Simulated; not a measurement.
HfO2 with Au replacing Hf, one structure, two calculations

Cell: a supercell of HfO2 (baddeleyite type, P2_1/c) built from an entry of the Crystallography Open Database (COD), with the ions relaxed around the defect (PBE).

```
Au Hf O
1.0
    -5.97666    5.18570    5.21387
     4.25934   -5.18570    5.21387
     5.97666    5.18570   -5.21387
Au Hf O
1 15 32
Cartesian
  1.1184 0.2105 0.8554
  0.3221 0.2251 6.3730
  1.2364 5.4064 1.0817
  6.3722 0.2065 1.0623
  3.4115 2.7611 1.5721
  -1.6817 7.9797 1.5396
  -2.5300 2.8430 6.7859
  -1.6648 2.7992 1.5373
  3.0482 4.9893 4.0493
  3.8815 4.9674 -1.0607
  2.9896 -0.2145 4.1578
  -2.0856 4.9538 4.1532
  0.8411 2.3163 3.7249
  5.9291 -2.7941 3.6538
  6.8002 2.4191 -1.5163
  5.9120 2.3574 3.6956
  1.8708 3.9429 2.5218
  6.9968 -1.2322 2.5219
  1.9611 -1.3471 2.6958
  1.0218 -1.2566 7.7829
  2.7483 1.3029 0.1340
  1.9333 1.3039 5.3886
  2.8412 6.5566 0.0963
  7.9621 1.3501 0.0671
  2.5027 1.3542 2.8912
  -2.7007 6.4415 2.7453
  2.3376 6.4282 2.6641
  3.2524 6.4280 -2.5169
  1.4451 3.8178 5.1256
  2.3156 3.8222 -0.0754
  1.4011 -1.3466 5.2143
  -3.7475 3.8324 5.1860
  0.1448 1.7754 1.7261
  -0.6559 1.9660 6.7925
  0.0854 6.9926 1.7352
  5.2226 1.7811 1.7426
  4.5558 4.3849 0.9119
  -0.6240 9.6220 0.8566
  -1.4078 4.4198 6.0688
  -0.5167 4.3622 0.8813
  4.1681 3.3643 3.4995
  5.0062 3.3885 -1.7237
  4.2450 -1.7218 3.4657
  -0.9363 3.3764 3.4614
  -0.3213 0.7607 4.3649
  4.7613 -4.4163 3.7339
  5.6441 0.7912 -0.8648
  4.8112 0.7851 4.3734
```

Atoms are numbered from 1 in the order listed; like atoms form one site, named after its first atom.

First run. Level of theory: DFT, PBE, plane waves and PAW, scalar-relativistic, 420 eV cutoff, Γ-centred 3×3×3 k-points, Fermi–Dirac smearing 0.01 eV, cell charge -1.

```csv
site,atom,V_zz (10²¹ V/m²),η
Au,1,-47.5,0.21
Hf2,2,22.0,0.43
Hf5,5,11.26,0.81
Hf7,7,12.49,0.63
Hf12,12,13.95,0.94
Hf13,13,13.72,0.71
Hf14,14,27.7,0.49
Hf15,15,14.34,0.84
O19,19,-1.47,0.55
O23,23,-1.06,0.38
O33,33,12.78,0.33
O35,35,1.53,0.85
O38,38,12.57,0.34
O46,46,-2.21,0.79
```

Second run. The same atoms and settings, except that the functional is r2SCAN and the cutoff is 500 eV.

Q: What does the second run give?

A: 

```csv
site,atom,V_zz,η,change of V_zz
Au,1,-43.6,0.27,+3.90
Hf2,2,22.7,0.43,+0.63
Hf5,5,11.31,0.82,+0.05
Hf7,7,12.83,0.61,+0.34
Hf12,12,14.28,0.93,+0.33
Hf13,13,14.05,0.70,+0.33
Hf14,14,28.1,0.49,+0.35
Hf15,15,14.53,0.86,+0.19
O19,19,-1.69,0.48,-0.22
O23,23,-1.12,0.28,-0.06
O33,33,13.01,0.33,+0.23
O35,35,1.50,0.89,-0.03
O38,38,12.78,0.33,+0.21
O46,46,-2.53,0.68,-0.32
```

The largest change of V_zz is on Au, from -47.5 to -43.6. In per cent, |V_zz| changes by -8 on Au, 0 to +3 on Hf, -2 to +15 on O (all sites that start above 0.5). The table leaves out 34 of the 48 sites, with |V_zz| up to 16.57; their tensors move by 0.30 at most along any direction. The statements above cover all sites.

The defect repeats with the cell of 48 atoms, so it feels its images: sites between two images don't show the values beside a lone defect, and zeros or small values of η there can come from the images' arrangement. Hf and O carry a gradient in the pure host already, so the values there aren't the defect's effect alone. A uniform background compensates the cell's charge.
For the first run: Spin–orbit coupling is left out, which by the program's warning shifts gradients at and beside heavy atoms such as Au by some per cent, and by up to a factor of two.
For the second run: Spin–orbit coupling is left out, which by the program's warning shifts gradients at and beside heavy atoms such as Au by some per cent, and by up to a factor of two. With these PAW files V_zz is typically within 2 to 3 % of all-electron values, but misses above 10 % occur on Au.

Of two timed runs behind this (inputs of 48 atoms), the shorter needed 6 min of wall time and the longer 27 min, on 4 threads of Arm Neoverse V2. Launch command: `dft run input.yaml --threads 4 --pin off --max-ram 10240MiB --backend cpu --events-out ev --progress --plain --runs-dir out`. The machines were shared, and the program was a development build.
